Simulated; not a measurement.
# CdTe under changes of volume

One of the cells (35.334 Å³/atom); the others are scaled copies at fixed shape and fractional positions:

```
Te Cd
1.0
     4.63327    0.00000    0.00000
    -2.31663    4.01253    0.00000
     0.00000    0.00000    7.60243
Te Cd
2 2
Direct
  0.66667 0.33333 0.87464
  0.33333 0.66667 0.37464
  0.66667 0.33333 0.50036
  0.33333 0.66667 0.00036
```

Measurements of this composition are mostly on another form, of space group No. 216.

```yaml
Program: an electronic-structure code
Functional: LDA
Potentials_or_basis: all-electron LAPW, scalar-relativistic
Cutoff: 227 eV (chosen from the basis error)
Basis_error_allowed: 0.002 eV/atom
k_mesh: 7 × 7 × 4
Occupations: fermi-dirac, width 0.05 eV
Spin: no spin polarisation
```

| volume (Å³/atom) | energy over the lowest point (meV/atom) | pressure (GPa) | gap on the mesh (eV) | largest force (eV/Å) |
| --- | --- | --- | --- | --- |
| 33.214 | 0.00 | -0.4 | 0.62 | 0.000 |
| 33.921 | 3.73 | -1.3 | 0.56 | 0.003 |
| 34.628 | 11.12 | -2.0 | 0.49 | 0.006 |
| 35.334 | 21.73 | -2.7 | 0.43 | 0.009 |
| 36.041 | 35.19 | -3.3 | 0.37 | 0.011 |
| 36.748 | 51.16 | -3.9 | 0.32 | 0.013 |
| 37.454 | ? | ? | ? | ? |

Task: What does the run at 37.454 Å³/atom give?

Result: Energy over the lowest point 69.35 meV/atom; pressure -4.3 GPa; gap on the mesh 0.26 eV; largest force 0.015 eV/Å.

Worked out: A Birch-Murnaghan fit of order 3 (a polynomial in V^(-2/3)) to the other rows has its minimum at 32.93 Å³/atom, just outside them, with B0 = V·E''(V) = 46 GPa and B' = 4.9 at fixed shape and positions, which overstates the stiffness. It gives 69.30 meV/atom at 37.454 Å³/atom, against the run's 69.35, and -dE/dV = -4.3 GPa, against -4.3. A straight line through the other rows of the gap, of slope -3.01 eV per unit of ln V (its deformation potential), extrapolates to 0.26 eV, against the run's 0.26.

Energies are extrapolated to zero smearing.

Caveats: spin-orbit coupling is left out, which moves the levels of the heavy elements.

Run times: 7 timed runs behind this (LDA single point; inputs of 4 atoms) took 44 to 47 s of wall time each (median 45 s), on 2 threads of Intel Xeon at 2.5 GHz (Skylake/Cascade Lake). Launch command: `dft run input.yaml --threads 2 --pin off --max-ram 8192MiB --backend cpu --events-out ev --progress --plain --runs-dir out`. The hosts were shared with other jobs. The program was a development build.
